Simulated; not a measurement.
# A failed SCF run of Cu

The cell (1 atom) is Cu as a measured crystal structure (space group Fm-3m). Source: COD entry 9012954; it may be a high-temperature, high-pressure or metastable form.

Theory: DFT, PBE, PAW, plane waves, scalar-relativistic in a development build ahead of 0.2.0.

```yaml
crystal:
  lattice:
    - [0.0, 1.80385, 1.80385]
    - [1.80385, 0.0, 1.80385]
    - [1.80385, 1.80385, 0.0]
  atoms:
    - { symbol: Cu, position: [0.0, 0.0, 0.0] }
hamiltonian:
  xc: pbe
  pseudopotentials: { kind: paw }
basis:
  ecutwfc: 420
kpoints:
  mp_grid: { grid: [13, 13, 13] }
scf:
  occupations: { method: fermi_dirac, width: 0.05 }
  lower_state_search: "off"
  algorithm: density_mixing
  max_iter: 70
  mixing: { algorithm: anderson, ndim: 1, beta: 0.7, preconditioner: none }
output:
  forces: true
  stress: true
```

The starting density is a sum of atomic densities corrected by a trained network, so it is already close to self-consistency.

Launched as:
```sh
dft run input.yaml --threads 2 --pin off --max-ram 5120MiB --backend cpu --events-out ev --progress --plain --runs-dir out
```

Wall time and machine: 8.4 s on 2 threads of AMD EPYC 7R43 64-Core Processor (Zen 3), on a shared host, peak memory 0.31 GiB.

```
SCF iter   1: F=—  HF=-6625.174730 eV  |F-HF|=—  |Δ(HF+E_count)|=         —  Δρ=7.28e-4  dr2=1.43e-5  ethr=1.77e-3  ⟨swp⟩=5.7  Hψ=5954  notcnv=0
SCF iter   2: F=—  HF=-6625.174858 eV  |F-HF|=—  |Δ(HF+E_count)|=   1.28e-4  Δρ=3.48e-4  dr2=6.36e-6  ethr=7.53e-8  ⟨swp⟩=3.1  Hψ=3045  notcnv=0
SCF iter   3: F=—  HF=-6625.174869 eV  |F-HF|=—  |Δ(HF+E_count)|=   1.15e-5  Δρ=6.97e-4  dr2=3.00e-5  ethr=3.34e-8  ⟨swp⟩=2.0  Hψ=1965  notcnv=0
SCF iter   4: F=—  HF=-6625.174903 eV  |F-HF|=—  |Δ(HF+E_count)|=   3.40e-5  Δρ=1.56e-3  dr2=1.55e-4  ethr=3.34e-8  ⟨swp⟩=2.1  Hψ=1977  notcnv=0
SCF iter   5: F=—  HF=-6625.175080 eV  |F-HF|=—  |Δ(HF+E_count)|=   1.76e-4  Δρ=3.58e-3  dr2=8.17e-4  ethr=3.34e-8  ⟨swp⟩=3.0  Hψ=2380  notcnv=0
SCF iter   6: F=—  HF=-6625.176010 eV  |F-HF|=—  |Δ(HF+E_count)|=   9.30e-4  Δρ=8.20e-3  dr2=4.28e-3  ethr=3.34e-8  ⟨swp⟩=3.1  Hψ=2874  notcnv=0
SCF iter   7: F=—  HF=-6625.180896 eV  |F-HF|=—  |Δ(HF+E_count)|=   4.89e-3  Δρ=1.89e-2  dr2=2.28e-2  ethr=3.34e-8  ⟨swp⟩=3.9  Hψ=3587  notcnv=0
SCF iter   8: F=—  HF=-6625.206732 eV  |F-HF|=—  |Δ(HF+E_count)|=   2.58e-2  Δρ=4.29e-2  dr2=1.17e-1  ethr=3.34e-8  ⟨swp⟩=4.1  Hψ=3993  notcnv=0
SCF iter   9: F=—  HF=-6625.341410 eV  |F-HF|=—  |Δ(HF+E_count)|=   1.35e-1  Δρ=1.01e-1  dr2=6.49e-1  ethr=3.34e-8  ⟨swp⟩=5.0  Hψ=5079  notcnv=0  defer=22
SCF iter  10: F=—  HF=-6626.060841 eV  |F-HF|=—  |Δ(HF+E_count)|=   7.19e-1  Δρ=2.17e-1  dr2=2.99e0  ethr=3.34e-8  ⟨swp⟩=5.0  Hψ=5134  notcnv=0  defer=22
[... 50 iterations left out ...]
SCF iter  61: F=—  HF=-6759.999598 eV  |F-HF|=—  |Δ(HF+E_count)|=    1.49e2  Δρ=2.45e0  dr2=3.66e2  ethr=3.34e-8  ⟨swp⟩=10.8  Hψ=8873  notcnv=0  defer=24
SCF iter  62: F=—  HF=-6908.921755 eV  |F-HF|=—  |Δ(HF+E_count)|=    1.49e2  Δρ=2.45e0  dr2=3.66e2  ethr=3.34e-8  ⟨swp⟩=7.9  Hψ=7768  notcnv=0
SCF iter  63: F=—  HF=-6759.999592 eV  |F-HF|=—  |Δ(HF+E_count)|=    1.49e2  Δρ=2.45e0  dr2=3.66e2  ethr=3.34e-8  ⟨swp⟩=10.8  Hψ=8847  notcnv=0  defer=24
SCF iter  64: F=—  HF=-6908.921727 eV  |F-HF|=—  |Δ(HF+E_count)|=    1.49e2  Δρ=2.45e0  dr2=3.66e2  ethr=3.34e-8  ⟨swp⟩=7.9  Hψ=7718  notcnv=0
SCF iter  65: F=—  HF=-6759.999593 eV  |F-HF|=—  |Δ(HF+E_count)|=    1.49e2  Δρ=2.45e0  dr2=3.66e2  ethr=3.34e-8  ⟨swp⟩=10.8  Hψ=8844  notcnv=0  defer=24
SCF iter  66: F=—  HF=-6908.921823 eV  |F-HF|=—  |Δ(HF+E_count)|=    1.49e2  Δρ=2.45e0  dr2=3.66e2  ethr=3.34e-8  ⟨swp⟩=7.9  Hψ=7730  notcnv=0
SCF iter  67: F=—  HF=-6759.999607 eV  |F-HF|=—  |Δ(HF+E_count)|=    1.49e2  Δρ=2.45e0  dr2=3.66e2  ethr=3.34e-8  ⟨swp⟩=10.8  Hψ=8853  notcnv=0  defer=24
SCF iter  68: F=—  HF=-6908.921783 eV  |F-HF|=—  |Δ(HF+E_count)|=    1.49e2  Δρ=2.45e0  dr2=3.66e2  ethr=3.34e-8  ⟨swp⟩=1.5  Hψ=9285  notcnv=0
SCF iter  69: F=—  HF=-6759.999785 eV  |F-HF|=—  |Δ(HF+E_count)|=    1.49e2  Δρ=2.45e0  dr2=3.66e2  ethr=3.34e-8  ⟨swp⟩=7.5  Hψ=16136  notcnv=0
SCF iter  70: F=—  HF=-6908.921573 eV  |F-HF|=—  |Δ(HF+E_count)|=    1.49e2  Δρ=2.45e0  dr2=3.66e2  ethr=3.34e-8  ⟨swp⟩=1.5  Hψ=12269  notcnv=0
did not converge after 70 iterations: dr2 = 3.66e2 (threshold 1.00e-7), under the density mixer `anderson` [...]
```

Problem. What is the cause, and what cures it?

Solution. The run falls into a cycle of 2 steps and the residual stays around 4e+02 eV: the energy estimate swings by 150 eV, as each step overshoots and the next one undoes it. The setting at fault is “linear mixing, β 0.7, no preconditioner”: with the default settings (MSR1 mixing, preconditioner none) the same cell converges in 6 iterations, with no gap on the k-mesh. The step is too long for the response of this metal; Kerker's filter doesn't cure it, so long-wavelength sloshing isn't the whole cause. Changes that cure it: β lowered to 0.175 (15 iterations); mixing history raised to 8 (6 iterations); a switch to direct minimisation allowed after 20 iterations, with a limit of 70 (25 iterations). No help: Kerker preconditioner added (cycles, last residual 7e+01 eV).
